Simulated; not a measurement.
# ScGa3 under changes of volume

One of the cells (17.167 Å³/atom); the others are scaled copies at fixed shape and fractional positions:

```
Ga Sc
1.0
     4.09500    0.00000    0.00000
     0.00000    4.09500    0.00000
     0.00000    0.00000    4.09500
Ga Sc
3 1
Direct
  0.50000 0.50000 0.00000
  0.50000 0.00000 0.50000
  0.00000 0.50000 0.50000
  0.00000 0.00000 0.00000
```

- Program: an electronic-structure code
- Functional: PBE
- Potentials or basis: built-in PAW
- Cutoff: 420 eV (not typed: the program's choice for these potentials)
- k mesh: 7 × 7 × 7
- Occupations: fermi-dirac, width 0.05 eV
- Spin: no spin polarisation

```csv
volume (Å³/atom),energy over the lowest point (meV/atom),pressure (GPa)
16.137,25.71,6.7
16.481,13.88,4.7
16.824,6.05,2.9
17.167,1.58,1.4
17.511,0.00,0.1
17.854,1.00,-1.2
18.197,?,?
```

What does the run at 18.197 Å³/atom give?

Energy over the lowest point 4.44 meV/atom; pressure -2.3 GPa.

Worked out: A Birch-Murnaghan fit of order 3 (a polynomial in V^(-2/3)) to the other rows has its minimum at 17.54 Å³/atom with B0 = V·E''(V) = 59 GPa and B' = 6.7. It gives 4.13 meV/atom at 18.197 Å³/atom, against the run's 4.44, and -dE/dV = -1.9 GPa, against -2.3.

Energies are extrapolated to zero smearing.

Timing: 7 timed runs behind this (PBE single point; inputs of 4 atoms) needed 2.8 to 4.9 s of wall time each (median 3.9 s), on one thread of Intel Xeon at 2.3 GHz. Launch command: `dft run input.yaml --threads 1 --pin off --max-ram 3584MiB --backend cpu --events-out ev --progress --plain --runs-dir out`. The hosts were shared, so the times are rough. The program was a development build.
